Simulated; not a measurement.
All numbers below come from DFT PBE, scalar-relativistic, plane waves, PAW. All cells share a 420 eV cutoff and Γ-centred k meshes spaced at most about 0.3 Å⁻¹ (about 0.25 or finer for metals, 2π included). No spin polarisation.

Each guess is relaxed in cell and atoms at zero pressure, on a coarse mesh first where it starts far from rest and then on a converged one. The steps can't lower the symmetry of the start, but it can rise. Energies are static (0 K, no zero-point motion).

Two unrelaxed guesses for Zr₂Zn₂N₃:

A.

```yaml
crystal:
  lattice:
    - [-2.96994, 3.00599, 3.07843]
    - [2.96994, -3.00599, 3.07843]
    - [2.96994, 3.00599, -3.07843]
  atoms:
    - { symbol: Zr, position: [0.00000, 0.26231, 0.26231] }
    - { symbol: Zr, position: [0.00000, 0.73769, 0.73769] }
    - { symbol: Zn, position: [0.50000, 0.50000, 0.00000] }
    - { symbol: Zn, position: [0.50000, 0.00000, 0.50000] }
    - { symbol: N, position: [0.50000, 0.28643, 0.78643] }
    - { symbol: N, position: [0.50000, 0.71357, 0.21357] }
    - { symbol: N, position: [0.00000, 0.00000, 0.00000] }
```

B.

```yaml
crystal:
  lattice:
    - [3.88040, 0.00000, 0.00000]
    - [0.00000, 3.88040, 0.00000]
    - [0.00000, 0.00000, 6.66223]
  atoms:
    - { symbol: Zr, position: [0.00000, 0.50000, 0.75173] }
    - { symbol: Zr, position: [0.50000, 0.00000, 0.75173] }
    - { symbol: Zn, position: [0.00000, 0.50000, 0.24997] }
    - { symbol: Zn, position: [0.50000, 0.00000, 0.24997] }
    - { symbol: N, position: [0.50000, 0.50000, 0.30592] }
    - { symbol: N, position: [0.50000, 0.50000, 0.54799] }
    - { symbol: N, position: [0.00000, 0.00000, 0.85041] }
```

Question: Which guess leads to the lower structure, and by how much?

Answer: A ends lower, by 271 meV/atom. A: Immm at 15.7 Å³/atom → I4/mmm at 13.2 Å³/atom; B: P4mm at 14.3 Å³/atom → P4mm at 16.4 Å³/atom. Counting N atoms around Zn and Zr (those within 1.25 times the shortest such distance or 1.15 times the sum of covalent radii; a plus sign parts nearer from farther groups; the shortest distance is added where it is long for a bond), the end of A has Zr 5, Zn 4 and the end of B has Zr 6, Zn 4+4 from 3.1 Å. The end of B holds N–N pairs (shortest 1.48 Å); in the end of A the shortest N–N distance is 3.17 Å. End of A. Conventional cell: a = 4.484 Å, c = 9.177 Å. Zr has 5 N at 2.14–2.25 Å, 4 Zn at 3.10 Å and 4 Zr at 3.19 Å; Zn has 4 N at 2.24–2.29 Å and 4 Zr at 3.10 Å; N on a site of symmetry -4m2 is surrounded by 4 Zr at 2.25 Å and 2 Zn at 2.29 Å; 1 more site not described. End of B. Conventional cell: a = 4.350 Å, c = 6.072 Å. Zr has 6 N at 2.17–2.37 Å, 2 Zn at 2.97–3.10 Å and 4 Zr at 3.08 Å; Zn has 2 Zr at 2.97–3.10 Å, 2 N at 3.07 Å, 4 Zn at 3.08 Å and 2 N at 3.26 Å; around N on its first site lie 1 N at 1.48 Å, 4 Zr at 2.37 Å and 4 Zn at 3.07 Å; 2 more sites not described.

Ends held by symmetry can be saddle points. Neither end is the lowest form computed: that has space group P-3m1 (No. 164), is reached from a Materials Project cell and lies 158 meV/atom below the better end. A magnetic state wasn't ruled out in cells without spin, among them I4/mmm, P4mm. Some candidate types were left out of the draw beforehand, so a known form may be missing.
